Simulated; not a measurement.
Level of theory: DFT PBE, scalar-relativistic, plane waves, PAW. Settings: cutoff 420 eV, Γ-centred meshes spaced at most about 0.3 Å⁻¹, and about 0.25 Å⁻¹ or finer for metals (2π included), Gaussian smearing. No spin polarisation.

These are static total energies at zero pressure.

Two forms of TiS2 were relaxed alike.

A.

```xyz
3
Lattice="1.7079 0.9861 6.8669 -1.7079 0.9861 6.8669 0.0000 -1.9721 6.8669" Properties=species:S:1:pos:R:3 pbc="T T T"
Ti    0.0000    0.0000    0.0000
S     0.0000    0.0000   15.1521
S     0.0000    0.0000    5.4486
```

B.

```xyz
3
Lattice="3.4162 0.0000 0.0000 -1.7081 2.9586 0.0000 0.0000 0.0000 6.5737" Properties=species:S:1:pos:R:3 pbc="T T T"
Ti    0.0000    0.0000    0.0000
S     0.0000    1.9724    1.4182
S     1.7081    0.9862    5.1555
```

Problem. Which is lower in energy, and by how much?

Solution. They are level within the accuracy (under 1 meV/atom apart). A has the cadmium chloride type, space group R-3m (No. 166), 23.1 Å³/atom and no gap on its mesh; B has the cadmium iodide type, space group P-3m1 (No. 164), 22.1 Å³/atom and no gap. Counting S atoms around Ti (those within 1.25 times the shortest such distance or 1.15 times the sum of covalent radii), A and B both have Ti 6. Origin: A, invented; B, reached from a cell as deposited in COD, among other starts.

For metals, differences of a few meV/atom aren't resolved. No dispersion correction is applied, so the spacing and binding between layers, chains or molecules are poorly described (R-3m, P-3m1), and this can change margins and order among such cells. The zero gap of R-3m, P-3m1 may come from the functional, which often closes small gaps. Cells relaxed within their symmetry can be saddle points.
